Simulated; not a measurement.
# SiO2 (I-42d): band structure with PBE

Aim: the band structure of SiO2 with PBE.

Program: an electronic-structure code. These are calculated values, not measurements. Logs are shortened: lines on timing, memory, paths and dates and some standing lists are left out, and cuts for length are marked.

**1. Starting point**

The structure is tetragonal, space group I-42d (No. 122). Conventional cell: a = 4.955 Å, b = 4.955 Å, c = 7.311 Å, α = 90.00°, β = 90.00°, γ = 90.00°. Si (site symmetry -4) is surrounded by 4 O at 1.61 Å. O (site symmetry 2) has 2 Si at 1.61 Å as nearest neighbours.

The cell comes from a database or a generator and needn't be the stable form of this composition.

**2. Band structure, PBE**

Contents of input.yaml:

```yaml
crystal:
  lattice:
    - [-2.4772904627, 2.4772904627, 3.6556712422]
    - [2.4772904627, -2.4772904627, 3.6556712422]
    - [2.4772904627, 2.4772904627, -3.6556712422]
  atoms:
    - { symbol: Si, position: [0.75, 0.25, 0.5] }
    - { symbol: Si, position: [0.0, 0.0, 0.0] }
    - { symbol: O, position: [0.875, 0.02821387, 0.65321387] }
    - { symbol: O, position: [0.77821387, 0.125, 0.15321387] }
    - { symbol: O, position: [0.97178613, 0.625, 0.84678613] }
    - { symbol: O, position: [0.375, 0.22178613, 0.34678613] }
hamiltonian:
  xc: pbe
  pseudopotentials: { kind: nc, accuracy: standard }
kpoints:
  mp_grid: { grid: [8, 8, 8] }
  band_path:
    path:
      - [[0.0, 0.0, 0.0], [0.0, 0.0, 0.5], [-0.2296093669, 0.2296093669, 0.5], [-0.3648046834, 0.3648046834, 0.3648046834], [0.0, 0.0, 0.0], [0.5, 0.5, -0.5], [0.3648046834, 0.6351953166, -0.3648046834], [0.0, 0.5, 0.0], [0.25, 0.25, 0.25], [0.5, 0.5, -0.2296093669], [0.5, 0.5, -0.5]]
      - [[0.0, 0.0, 0.5], [0.25, 0.25, 0.25]]
    npoints: 14
scf:
  occupations: { method: fermi_dirac, width: 0.05 }
  n_extra_bands: 15
output:
  forces: true
  stress: true
  eigenvalues: true
  fatbands: false
  write_density: true
  write_potential: true
  elf: true
  volumetric_format: npy
```

Potentials or basis: PseudoDojo standard (PBE files).

Launch:

```
$ dft run input.yaml --threads 2 --pin off --max-ram 5632MiB --backend cpu --events-out ev --progress --plain --runs-dir out
```

The program printed:

```text
Warning: RAYON_NUM_THREADS=2 ignored (pool sized by the plan → 2); use --threads N
scf.n_extra_bands = 15 over 16 filled bands (N_el = 32.0): the run solves 31 bands
Engine: dft, aarch64-unknown-linux-gnu
Pseudopotentials: kind: nc
Pseudopotential: Si, nc, valence charge 4, recommended cutoff 489.804952 eV (normal), Si.nc.paw (PseudoDojo's, or run here from an input of PseudoDojo's; its table is named by hamiltonian.pseudopotentials.accuracy)
Pseudopotential: O, nc, valence charge 6, recommended cutoff 1142.878222 eV (normal), O.nc.paw (PseudoDojo's, or run here from an input of PseudoDojo's; its table is named by hamiltonian.pseudopotentials.accuracy)
Functional definition: PBE
  parameter kappa = 0.804
  parameter beta = 0.06672455060314922
  exchange = pbe_x(kappa = kappa, mu = beta*pi^2/3)
  correlation = pbe_c(beta = beta)
Crystal: 6 atoms, lattice volume = 89.739 Å³
Basis set: ecut = 1142.878222 eV, 7849 PW (Γ), exchange–correlation on 120×120×120 points (8 copies of the dense FFT grid, shifted against one another)
Bands: 31, of which v1, the nominal top of the filled ones, is band 16 counted from 1 (15 counted from 0)
Symmetry: 8 space group operations
Space group: I-42d (ITA 122), of the structure as read, at distance tolerance 4.5e-5 Å
k-points: 59 of 512 (time reversal used)
Non-local potential: Si, projectors of the file, l = 0: 2, l = 1: 2, l = 2: 2
Non-local potential: O, projectors of the file, l = 0: 2, l = 1: 2, l = 2: 1
Initial density: superposition of atomic densities (chi_scale 0.1, normalization cell, long waves kept (reshape's long-wave potential 0.00 eV rms))
Initial wavefunctions: pseudopotential atomic-orbital guess
Functional: x = pbe(κ = 0.804, μ = 0.2195149727645171), c = pbe(β = 0.06672455060314922)
SCF iter   1: F=—  HF=-2042.111352 eV  |F-HF|=—  |Δ(HF+E_count)|=         —  Δρ=1.26e-1  dr2=1.25e1  ethr=3.10e-3  ⟨swp⟩=6.3  Hψ=10236  notcnv=0  defer=167
preconditioner: auto → none  [insulator: Δε(μ)=7.619 eV  Ē_g=21.012 eV  σ=0.050 eV  W_gap=1.00  n_scr=14 (ndim 8)  ℏωp=22.2 eV  f_vac=0.147  D(μ)=0.00/eV (n_scr^D=0)  ε∞_Penn≈2.1]
SCF iter   2: F=—  HF=-2038.656742 eV  |F-HF|=—  |Δ(HF+E_count)|=    3.45e0  Δρ=5.92e-2  dr2=1.27e0  ethr=3.10e-3  ⟨swp⟩=4.2  Hψ=4952  notcnv=0  defer=494
SCF iter   3: F=—  HF=-2038.352446 eV  |F-HF|=—  |Δ(HF+E_count)|=   3.04e-1  Δρ=1.94e-2  dr2=1.40e-1  ethr=3.10e-3  ⟨swp⟩=2.7  Hψ=2946  notcnv=0  defer=496
SCF iter   4: F=—  HF=-2038.352920 eV  |F-HF|=—  |Δ(HF+E_count)|=   4.74e-4  Δρ=1.79e-3  dr2=1.02e-3  ethr=4.37e-4  ⟨swp⟩=2.5  Hψ=3061  notcnv=0  defer=491
SCF iter   5: F=—  HF=-2038.353229 eV  |F-HF|=—  |Δ(HF+E_count)|=   3.09e-4  Δρ=2.26e-4  dr2=1.86e-5  ethr=3.19e-6  ⟨swp⟩=2.6  Hψ=2272  notcnv=0  defer=491
SCF iter   6: F=—  HF=-2038.353329 eV  |F-HF|=—  |Δ(HF+E_count)|=   9.97e-5  Δρ=3.50e-5  dr2=4.54e-7  ethr=5.82e-8  ⟨swp⟩=2.5  Hψ=2544  notcnv=0  defer=491
SCF iter   7: F=-2038.353329 eV  HF=-2038.353329 eV  |F-HF|=9.57e-10  |Δ(HF+E_count)|=   4.10e-7  Δρ=2.43e-6  dr2=3.16e-9  ethr=3.13e-10  ⟨swp⟩=17.2  Hψ=16916  notcnv=0
SCF 1 converged in 7 iterations: F = -2038.353329 eV  dr2 = 3.16e-9
NSCF: frozen V_eff on 156 k-points
SCF converged after 7 iterations
Free energy (F): -2038.353329 eV
Harris-Foulkes:  -2038.353329 eV  (|F-HF|=9.57e-10)
Internal energy: -2038.353329 eV  (E = F + TS)
E sigma→0 (E₀):  -2038.353329 eV
Fermi energy:    3.843336 eV
--- Per-component energies (eV) ---
  E_band       = -188.709711
  E_kinetic    = 1333.013989
  E_local      = -2369.315206  (includes V_loc(G=0)·N_el)
  E_nonlocal   = -270.038312
  E_hartree    = 864.594859
  E_xc         = -550.601575
  E_vxc        = -611.562532  (∫ρ·V_xc dr)
  E_ewald      = -1046.007085
  E_smearing   = -0.000000  (= −TS)
  E_closure    = -0.000000  (closes the sum)
  Σ components = -2038.353329   (vs F -2038.353329, Δ=0.00e0)
--- Forces (eV/Å), atoms counted from 1 ---
  atom   1  Si    -0.00000000     0.00000000    -0.00000000
  atom   2  Si     0.00000000    -0.00000000     0.00000000
  atom   3  O     -0.22917276    -0.00000000     0.00000000
  atom   4  O     -0.00000000    -0.22917276    -0.00000000
  atom   5  O     -0.00000000     0.22917276     0.00000000
  atom   6  O      0.22917276     0.00000000     0.00000000
  max |Σ_I F_I| component: 8.33e-17 eV/Å
--- Stress (GPa, compression-positive) ---
        4.004989       0.000000       0.000000
        0.000000       4.004989       0.000000
        0.000000       0.000000       3.911788
  P = ⅓ Tr σ = 3.9739 GPa (39.739 kbar)
--- Band table (eV; the first three rows and the last of 59) ---
  k-point 0: bands = ["-18.3596", "-16.2799", "-16.2799", "-16.2204", "-8.4339", "-4.7463", "-4.7463", "-4.4807", "-1.7476", "-1.3219", "-0.8301", "-0.8301", "-0.7773", "0.0883", "0.7756", "0.7756", "6.7365", "9.6458", "11.4540", "11.4540", "11.5124", "12.7897", "12.7897", "13.8763", "14.5257", "14.6682", "15.8818", "15.8818", "16.1159", "16.5169", "17.7765"]
  k-point 1: bands = ["-18.2961", "-16.3847", "-16.2838", "-16.2284", "-8.2722", "-4.8850", "-4.6690", "-4.3975", "-1.7889", "-1.2694", "-1.0149", "-0.8382", "-0.8323", "0.1147", "0.7280", "0.7294", "7.0668", "9.8441", "10.9059", "11.3238", "12.0912", "12.5266", "12.7523", "13.6446", "14.4388", "14.5068", "15.9547", "16.1331", "16.6876", "16.7273", "18.0111"]
  k-point 2: bands = ["-18.1107", "-16.6648", "-16.2923", "-16.2495", "-7.8258", "-5.2384", "-4.4647", "-4.2394", "-1.8986", "-1.3799", "-1.1674", "-1.0065", "-0.7995", "0.1306", "0.6056", "0.6187", "7.9241", "10.3007", "10.5833", "11.0815", "12.2818", "12.4155", "12.8130", "12.8564", "13.9801", "14.6449", "15.9106", "16.2478", "17.1668", "17.7310", "18.3441"]
  k-point 58: bands = ["-17.4404", "-17.4404", "-16.3138", "-16.3138", "-6.2894", "-6.2894", "-4.1749", "-4.1749", "-1.7062", "-1.7062", "-1.3021", "-1.3021", "-0.6910", "-0.6910", "0.4533", "0.4533", "9.7193", "9.7193", "11.0787", "11.0787", "12.4982", "12.4982", "13.5442", "13.5442", "14.5294", "14.5294", "15.0285", "15.0285", "17.4808", "17.4808", "18.8175"]
```

Wall time 66 s (2 threads of Arm Neoverse V2, shared host); peak memory 1.4 GiB.

Results:

```
Free energy             : -2038.3533 eV
Pressure                : 4.0 GPa
Largest force           : 0.229 eV/Å
Band gap on the k mesh  : 5.96 eV, direct
Band gap along the path : 5.96 eV, direct
```

Forces on the atoms (eV/Å):
```
Si   0.000  0.000  0.000
Si   0.000  0.000  0.000
O   -0.229  0.000  0.000
O    0.000 -0.229  0.000
O    0.000  0.229  0.000
O    0.229  0.000  0.000
```

Levels at the corners of the path, in eV from the valence-band top:
```csv
point,band 12,band 13,band 14,band 15,band 16,band 17,band 18,band 19,band 20,band 21
Γ,-1.61,-1.55,-0.69,0.00,0.00,5.96,8.87,10.68,10.68,10.74
X,-2.07,-0.97,-0.97,-0.34,-0.34,9.17,9.17,10.27,10.27,11.19
Y,-1.91,-1.08,-1.08,-0.46,-0.46,9.56,9.56,9.67,9.67,10.94
S,-1.55,-1.42,-1.12,-0.64,-0.26,9.16,9.42,9.42,10.18,11.08
Γ,-1.61,-1.55,-0.69,0.00,0.00,5.96,8.87,10.68,10.68,10.74
Z,-2.08,-1.47,-1.47,-0.32,-0.32,8.94,8.94,10.30,10.30,11.72
S1,-1.55,-1.42,-1.12,-0.64,-0.26,9.16,9.42,9.42,10.18,11.08
N,-1.62,-1.49,-0.79,-0.49,-0.14,8.27,9.00,9.77,10.27,10.86
P,-1.83,-1.01,-1.01,-0.44,-0.44,9.51,9.51,9.61,9.61,11.35
Y1,-1.91,-1.08,-1.08,-0.46,-0.46,9.56,9.56,9.67,9.67,10.94
Z,-2.08,-1.47,-1.47,-0.32,-0.32,8.94,8.94,10.30,10.30,11.72
X,-2.07,-0.97,-0.97,-0.34,-0.34,9.17,9.17,10.27,10.27,11.19
P,-1.83,-1.01,-1.01,-0.44,-0.44,9.51,9.51,9.61,9.61,11.35
```
